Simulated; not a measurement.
**NbRu: the effect of functional**

Crystal: NbRu.

```
CELL_PARAMETERS angstrom
3.20509 0.00000 0.00000
0.00000 3.20509 0.00000
0.00000 0.00000 3.20509
ATOMIC_POSITIONS crystal
Ru 0.50000 0.50000 0.50000
Nb 0.00000 0.00000 0.00000
```

The cell isn't the ideal one: volume scaled by 1.02.

Alike in all runs:

```yaml
Program: an electronic-structure code
Task: single point
Potentials_or_basis: built-in PAW
k_mesh: 8 × 8 × 8
Occupations: fermi-dirac, width 0.05 eV
Spin: no spin polarisation
```

```tsv
functional	cutoff	pressure (GPa)
LDA	420 eV (not typed: the program's choice for these potentials)	-18.0
PBEsol	420 eV (not typed: the program's choice for these potentials)	?
r2SCAN	500 eV (not typed: the program's choice for these potentials)	-9.5
```

Q: What does the run with functional PBEsol give?

A: Pressure -13.6 GPa.

Caveats: the PAW data sets come from PBE, with cores solved anew for the run's functional, which leaves a small shift of forces and pressure.

Wall times with 2 atoms in the input: PBEsol single point, 1.7 s; LDA single point, 2 s; r2SCAN single point, 4 s. They ran on 2 threads of Intel Xeon at 2.5 GHz (Skylake/Cascade Lake). This isn't a like-for-like benchmark. The hosts were shared, and the program was a development build.
